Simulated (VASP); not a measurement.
Crystal: MgSe.

```
CELL_PARAMETERS angstrom
0.00000 2.96893 2.96893
2.96893 0.00000 2.96893
2.96893 2.96893 0.00000
ATOMIC_POSITIONS crystal
Se 0.75000 0.75000 0.75000
Mg 0.00000 0.00000 0.00000
```

The cell comes from a database or a generator and needn't be the stable form of this composition.

```yaml
Program: VASP 6.6.1
Task: relaxation of cell and atoms
Functional: r2SCAN50
Potentials_or_basis: VASP PAW PBE potentials, release 64 (Se, Mg)
Cutoff: 600 eV
k_mesh: 4 × 4 × 4
Occupations: gaussian, width 0.05 eV
Spin: no spin polarisation
```

At the start: pressure -1.1 GPa; volume 26.17 Å³/atom.

**Question.** How do energy, volume and symmetry change on relaxing?

**Answer.** Over 3 steps the energy falls by 2.1 meV/atom and the volume is 25.60 Å³/atom (-2.2 %); space group F-43m (No. 216, to 0.05 Å).

Step by step:
| step | energy change (eV) | largest force (eV/Å) | pressure (GPa) | volume (Å³) |
| --- | --- | --- | --- | --- |
| 1 | 0.0000 | 0.0000 | -1.14 | 52.34 |
| 2 | -0.0039 | 0.0000 | 0.28 | 50.94 |
| 3 | -0.0041 | 0.0000 | 0.01 | 51.20 |

Final structure:
```
Se Mg
1.0
     0.00000    2.94729    2.94729
     2.94729    0.00000    2.94729
     2.94729    2.94729    0.00000
Se Mg
1 1
Direct
  0.75000 0.75000 0.75000
  0.00000 0.00000 0.00000
```

Caveat: the k mesh is coarse (spacing up to 0.46 Å⁻¹), so the values aren't converged, least of all with exact exchange; the PAW data sets were made with another functional, which shifts forces and pressure a little.

Time and hardware: the r2SCAN50 cell relaxation behind this (2 atoms in its input) needed 2.6 min (wall time) on one MPI rank of Intel Xeon 6975P-C (Granite Rapids). The command was `mpirun -np 1 vasp_std > vasp.out`. The host was shared with other jobs, which can slow a run.
